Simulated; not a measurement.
# Na2Te: how the settings move a single-point run

Aim: see which settings change the result for Na2Te, by how much, and at what cost.

The COD entry's cell or inner coordinates are ideal or old and differ from later refinements, so a difference from it is no clean test against experiment.

Program: an electronic-structure code. Level of theory: reference: DFT, PBE, all-electron LAPW, Dirac equation with spin-orbit coupling. These are calculated values, not measurements.

## Step 1: The system as given

The structure is cubic, space group Fm-3m (No. 225). The conventional cell has a = 7.314 Å, b = 7.314 Å, c = 7.314 Å, α = 90.00°, β = 90.00°, γ = 90.00°. Na (site symmetry -43m) is surrounded by 4 Te at 3.17 Å. Around Te (site symmetry m-3m) lie 8 Na at 3.17 Å.

Coordinates:

```cif
data_structure
_symmetry_space_group_name_H-M 'P 1'
_symmetry_Int_Tables_number 1
_cell_length_a 5.1718
_cell_length_b 5.1718
_cell_length_c 5.1718
_cell_angle_alpha 60.000
_cell_angle_beta 60.000
_cell_angle_gamma 60.000
_cell_volume 97.81
loop_
_atom_site_label
_atom_site_type_symbol
_atom_site_fract_x
_atom_site_fract_y
_atom_site_fract_z
_atom_site_occupancy
Na1 Na 0.25000 0.25000 0.25000 1
Na2 Na 0.75000 0.75000 0.75000 1
Te1 Te 0.00000 0.00000 0.00000 1
```

## Step 2: The reference run

input.yaml reads:

```yaml
crystal:
  lattice:
    - [0.0, 3.657, 3.657]
    - [3.657, 0.0, 3.657]
    - [3.657, 3.657, 0.0]
  atoms:
    - { symbol: Na, position: [0.25, 0.25, 0.25] }
    - { symbol: Na, position: [0.75, 0.75, 0.75] }
    - { symbol: Te, position: [0.0, 0.0, 0.0] }
kpoints:
  mp_grid: { grid: [8, 8, 8] }
  band_path:
    path:
      - [0.0, 0.0, 0.0]
      - [0.5, 0.0, 0.5]
      - [0.625, 0.25, 0.625]
      - [0.375, 0.375, 0.75]
      - [0.0, 0.0, 0.0]
      - [0.5, 0.5, 0.5]
      - [0.5, 0.25, 0.75]
      - [0.5, 0.0, 0.5]
    npoints: 5
scf:
  occupations: { method: fermi_dirac, width: 0.03 }
hamiltonian:
  xc: pbe
  pseudopotentials: { kind: all_electron, lapw: { basis_error: 0.0005 } }
output:
  forces: true
  stress: true
  eigenvalues: true
magnetization:
  noncollinear: true
  spin_orbit: true
```

Command:

```console
$ dft run input.yaml --threads 1 --pin off --max-ram 4096MiB --backend cpu --events-out ev --progress --plain --runs-dir out
```

## Step 3: Changed: occupations.method gaussian, occupations.width 0.15

Edit input.yaml of step 2 so:

```diff
@@ -23,3 +23,3 @@
 scf:
-  occupations: { method: fermi_dirac, width: 0.03 }
+  occupations: { method: gaussian, width: 0.15 }
 hamiltonian:
```

Q: Predict the outcome of this session. Wanted: for each run, ending; energy change; pressure; gap; force.

The runs gave:

```
                                                   run     ending       energy change  pressure (GPa)  gap (eV)  force (eV/Å)  cycles  time
                                             reference  converged                   0             0.2      1.81          0.00       7  99 s
1: occupations.method gaussian, occupations.width 0.15  converged  0.0 meV/atom (σ→0)             0.2      1.81          0.00       7  98 s
```

Residual by cycle in the longest SCF loop of each run; runs are numbered as in the table. The quantity is the density residual dr2, in eV.

```
cycle  reference   run 1
    1       1.01    1.01
    2      0.242   0.242
    3     0.0125  0.0125
    4     4.3e-4  4.3e-4
    5     8.2e-6  8.3e-6
    6     1.2e-7  1.2e-7
    7     1.3e-8  1.3e-8
```

The changed input (smearing) leaves the energy the same to the digits printed.

These are semilocal Kohn-Sham gaps, which aren't the measured quantity. Such gaps usually fall short of the measured ones.

Of two timed runs behind this (inputs of 3 atoms), the shorter took 98 s of wall time and the longer 99 s, on one thread of Intel Xeon at 2.7 GHz. The hosts were shared with other jobs. The program was a development build.
